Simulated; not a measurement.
Something may be wrong with this calculation of B2W.

Contents of input.yaml:

```yaml
crystal:
  lattice:
    - [5.70697282, 0.0, 0.0]
    - [-2.85348641, 4.94238344, 0.0]
    - [0.0, 0.0, 5.53311802]
  atoms:
    - { symbol: W, position: [0.0, 0.0, 0.0] }
    - { symbol: B, position: [0.6666666667, 0.3333333333, 0.5] }
    - { symbol: B, position: [0.3333333333, 0.6666666667, 0.5] }
hamiltonian:
  xc: pbesol
  pseudopotentials: { kind: paw }
kpoints:
  mp_grid: { grid: [9, 9, 8] }
scf:
  occupations: { method: fermi_dirac, width: 0.05 }
  max_iter: 75
output:
  forces: true
  stress: true
  eigenvalues: true
relax:
  f_tol: 0.01
  max_steps: 40
```

Potentials or basis: built-in PAW.

Command:

```bash
$ dft run input.yaml --threads 2 --pin off --max-ram 5632MiB --backend cpu --events-out ev --progress --plain --runs-dir out
```

Output:

```text
Warning: output.stress: scf.convergence.dr2_threshold = 1e-7 eV (the SCF's general default) is looser than the 3e-10 eV advised for a printed stress (1e-10 eV for each atom of the cell: 3). What an SCF threshold leaves in a stress goes as its square root, and in the free energy as the threshold itself, and one threshold admits the most on a small cell: of the crystals measured, under no hybrid functional and no lock of the moments, on runs that ended without the residual-converged pass, on stresses that held no estimate of that error, the worst erred by over 100 MPa in a component at 1e-7 eV an atom and by under 5 at 1e-10. Every solve of this run answers to scf.convergence.dr2_threshold, and the tensor of one is reported: a single SCF on the reported geometry and on this run's grids (its basis.xc_grid and basis.ecutrho_ratio typed), with scf.convergence.dr2_threshold at 3e-10 eV or tighter, prints it and tightens no other solve. Else set scf.convergence.dr2_threshold to 3e-10 eV or tighter. The threshold is an SCF's pass mark: one that does not reach it within its budget of iterations ends unconverged, or closes short of it on a stop that the run arms, and scf.convergence.dr2_threshold's page says what that costs each kind of run
Warning: RAYON_NUM_THREADS=2 ignored (pool sized by the plan → 2); use --threads N
The last accepted step is kept in <dir> (removed where the run ends without a failure and the disk answers)
Engine: dft, aarch64-unknown-linux-gnu
Pseudopotentials: kind: paw
Pseudopotential: W, paw, valence charge 14, recommended cutoff 420 eV (normal), W.paw
Pseudopotential: B, paw, valence charge 3, recommended cutoff 420 eV (normal), B.paw
Functional definition: PBEsol
[... 52 lines left out ...]
  E_smearing   = -0.168098  (= −TS)
  E_closure    = -0.000000  (closes the sum)
  Σ components = -10540.007989   (vs F -10540.007989, Δ=0.00e0)
--- Forces (eV/Å), atoms counted from 1 ---
  atom   1  W      0.00000000     0.00000000     0.00000000
  atom   2  B      0.00000000     0.00000000    -0.00000000
  atom   3  B      0.00000000    -0.00000000     0.00000000
  max |Σ_I F_I| component: 9.25e-18 eV/Å
--- Stress (GPa, compression-positive) ---
       -7.010433       0.000000       0.000000
       -0.000000      -7.010433      -0.000000
        0.000000      -0.000000      -6.257841
  P = ⅓ Tr σ = -6.7596 GPa (-67.596 kbar)
[... 5 lines left out ...]
--- Relaxed structure (1 steps of the walk, 1 accepted, 0 SCFs on fresh bases) ---
  F+E_penalty+E_count = -10540.00798878 eV   max|allowed force component| = 2.467e-17 eV/Å
  atoms:
    - { symbol: W, position: [0.0, 0.0, 0.0] }
    - { symbol: B, position: [0.6666666666666666, 0.33333333333333326, 0.49999999999999994] }
    - { symbol: B, position: [0.33333333333333326, 0.6666666666666665, 0.49999999999999994] }
```

How did it end, and where is the flaw?

Self-consistency was reached. The input holds a flaw that was put in on purpose: a lattice typed in bohr (crystal.lattice = [[5.70697282, 0.0, 0.0], [-2.85348641, 4.94238344, 0.0], [0.0, 0.0, 5.53311802]]). The program doesn't stop on it, so the numbers can't be trusted though the run ends normally.

Time and hardware: the PBEsol relaxation behind this (3 atoms in its input) needed 5 s (wall time) on 2 threads of Arm Neoverse V2, with a peak memory of 0.47 GiB. The host was shared with other jobs. The program was a development build.
